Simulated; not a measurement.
## TlF: how strain makes field gradients

```
CELL_PARAMETERS angstrom
-1.88550 1.88550 3.05750
1.88550 -1.88550 3.05750
1.88550 1.88550 -3.05750
ATOMIC_POSITIONS crystal
Tl 0.00000 0.00000 0.00000
F 0.50000 0.50000 0.00000
```

Atoms are numbered in the order listed.

The cell is COD entry 1542071, as deposited and not checked against the literature; nothing was relaxed.

Theory: DFT, LDA, all-electron PAW with datasets made for the crystal, scalar-relativistic.

Numerical set-up: a Γ-centred 10×10×10 k mesh, Fermi–Dirac smearing of 0.02 eV, cutoff 260 eV (chosen by the program for this cell), no spin polarisation.

The strain is applied along the Cartesian axes of the cell as listed (γ is the engineering shear, twice εxy = εyz = εzx). Fractional coordinates are held (clamped ions).

The columns are Cartesian components of the electric field gradient at the nuclei, in 10²¹ V/m².

No spin–orbit coupling: at heavy atoms the gradients can be off by tens of per cent for that reason.

Only quantities that a quadratic follows smoothly over the whole series are listed; rougher ones are left out.

```tsv
γ	Vxy at Tl1
-0.0200	-2.45
-0.0100	-1.23
0.0000	0.00
0.0200	2.47
```

Fit the series and give the gradient–strain slopes.

Least-squares fits y = p0 + p1 x + p2 x² to the rows give Vxy at Tl1: p1 = 123, p2 = 27. The slopes p1 are in 10²¹ V/m² per unit strain, for clamped ions.

One run, at γ = 0.0100, is withheld. Predict its row.

The fits give 1.23; the run gave 1.23.

Cost: 5 timed runs behind this (inputs of 2 atoms) needed 15 to 22 s of wall time each (median 21 s), on one thread of Arm Neoverse V2 or Intel Xeon Platinum 8488C (Sapphire Rapids). Launch command: `dft run input.yaml --threads 1 --pin off --max-ram 3072MiB --backend cpu --events-out ev --progress --plain --runs-dir out`. The hosts were shared with other jobs. The program was a development build.
